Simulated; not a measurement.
## BeS under changes of volume

One of the cells (14.261 Å³/atom); the others are scaled copies at fixed shape and fractional positions:

```
S Be
1.0
     0.00000    2.42500    2.42500
     2.42500    0.00000    2.42500
     2.42500    2.42500    0.00000
S Be
1 1
Direct
  0.75000 0.75000 0.75000
  0.00000 0.00000 0.00000
```

| Quantity | Value |
| --- | --- |
| Program | unnamed code |
| Functional | r2SCAN |
| Potentials or basis | all-electron LAPW, scalar-relativistic |
| Cutoff | 225 eV (chosen from the basis error) |
| Basis error allowed | 0.001 eV/atom |
| k mesh | 9 × 9 × 9 |
| Occupations | fermi-dirac, width 0.05 eV |
| Spin | no spin polarisation |

```csv
volume (Å³/atom),energy over the lowest point (meV/atom),pressure (GPa),gap on the mesh (eV)
13.405,24.60,8.2,3.52
13.690,12.27,5.7,3.57
13.975,4.32,3.3,3.62
14.261,0.35,1.2,3.66
14.546,0.00,-0.8,3.70
14.831,2.95,-2.5,3.74
15.116,?,?,?
```

What does the run at 15.116 Å³/atom give?

Energy over the lowest point 8.91 meV/atom; pressure -4.1 GPa; gap on the mesh 3.78 eV.

Worked out: A Birch-Murnaghan fit of order 3 (a polynomial in V^(-2/3)) to the other rows has its minimum at 14.43 Å³/atom with B0 = V·E''(V) = 97 GPa and B' = 3.8. It gives 8.88 meV/atom at 15.116 Å³/atom, against the run's 8.91, and -dE/dV = -4.1 GPa, against -4.1. A straight line through the other rows of the gap, of slope 2.16 eV per unit of ln V, extrapolates to 3.78 eV, against the run's 3.78.

Energies are extrapolated to zero smearing.

Caveats: an odd mesh through Γ misses points on the zone boundary, where band edges often lie.

Run times: 7 timed runs behind this (r2SCAN single point; inputs of 2 atoms) took 12 to 14 s of wall time each (median 13 s), on one thread of Intel Xeon at 2.5 GHz (Skylake/Cascade Lake). Launch command: `dft run input.yaml --threads 1 --pin off --max-ram 3072MiB --backend cpu --events-out ev --progress --plain --runs-dir out`. The hosts were shared, and the program was a development build.
